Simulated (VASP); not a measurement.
# GaS: single point with PBE

Slab: GaS, a slab with vacuum.

```
Ga S
1.0
     3.58500    0.00000    0.00000
    -1.79250    3.10470    0.00000
     0.00000    0.00000   30.40000
Ga S
4 4
Cartesian
  0.0000 2.0698 10.1007
  0.0000 2.0698 12.5503
  1.7925 1.0349 17.8497
  1.7925 1.0349 20.2993
  1.7925 1.0349 9.0045
  1.7925 1.0349 13.6427
  0.0000 2.0698 16.7573
  0.0000 2.0698 21.3955
```

```
Program                : VASP 6.6.1
Task                   : single point
Functional             : PBE
Potentials or basis    : VASP PAW PBE potentials, release 64 (Ga_d, S)
Cutoff                 : 520 eV
k mesh                 : 12 × 12 × 1
Occupations            : gaussian, width 0.05 eV
Spin                   : spin-orbit coupling, no magnetisation
Dipole correction      : yes
Further INCAR settings : ALGO = Normal; EDIFF = 1e-07; NBANDS = 94
```

```yaml
Largest_force: 0.081 eV/Å
Valence_electrons_inside_the_program's_atomic_spheres: Ga 11.65, 11.66; S 3.72, 3.73
Work_function_of_the_upper_face: 5.74 eV
Work_function_of_the_lower_face: 5.74 eV
```

Forces on the atoms (eV/Å):
```
Ga   0.000  0.000 -0.062
Ga   0.000  0.000  0.000
Ga   0.000  0.000  0.000
Ga   0.000  0.000  0.062
S    0.000  0.000 -0.081
S    0.000  0.000 -0.013
S    0.000  0.000  0.013
S    0.000  0.000  0.081
```

Wall time 34 min on 1 thread of Intel(R) Xeon(R) 6975P-C (Granite Rapids), with other jobs on the host, peak memory 1.6 GiB.
